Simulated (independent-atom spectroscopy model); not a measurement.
CuHgSBr: X-ray fluorescence

Material: CuHgSBr, density 6.568 g/cm³ (from a cell in the Crystallography Open Database). Calculated with the Sherman equation for a thick sample under monochromatic light: primary fluorescence only, ideal detector. Only a fixed set of main lines is modelled (Kα, Kβ; from Sc Lℓ, Lη, Lα, Lβ1-4,6,15, Lγ1-3; from Gd Mα and Mβ, which are rough), and Siegbahn partners within 80 eV are merged at their weighted mean. Lines under 1 keV or 0.3 % are left out.

Conditions: 59.54 keV photons, incidence 30°, take-off 60° from the surface.

| energy (keV) | assignment | relative intensity | depth (μm) |
| --- | --- | --- | --- |
| 2.195 | Hg Mα1,2 | 0.96 | 0.94 |
| 2.281 | Hg Mβ | 0.61 | 1.0 |
| 8.041 | Cu Kα1,2 | 18.2 | 8.5 |
| 8.722 | Hg Lℓ | 3.6 | 10 |
| 8.905 | Cu Kβ1,3 | 3.1 | 11 |
| 9.899 | Hg Lα2 | 7.3 | 11 |
| 9.989 | Hg Lα1 | 65.8 | 11 |
| 10.647 | Hg Lη | 1.2 | 13 |
| 11.481 | Hg Lβ6 | 1.3 | 15 |
| 11.561 | Hg Lβ4 | 11.6 | 15 |
| 11.824 | Hg Lβ1 | 58.8 | 16 |
| 11.908 | Br Kα1,2 | 100.0 | 16 |
| 11.923 | Hg Lβ2,15 | 21.1 | 16 |
| 11.992 | Hg Lβ3 | 14.3 | 17 |
| 13.290 | Br Kβ1,3 | 11.4 | 12 |
| 13.469 | Br Kβ2 | 0.89 | 13 |
| 13.830 | Hg Lγ1 | 7.9 | 11 |
| 14.158 | Hg Lγ2 | 2.2 | 11 |
| 14.262 | Hg Lγ3 | 2.3 | 9.6 |

The depth is the 1/e sampling depth of each line in this geometry.

No peak is listed for S: its lines are not excited, lie outside the range or fall under the cut.
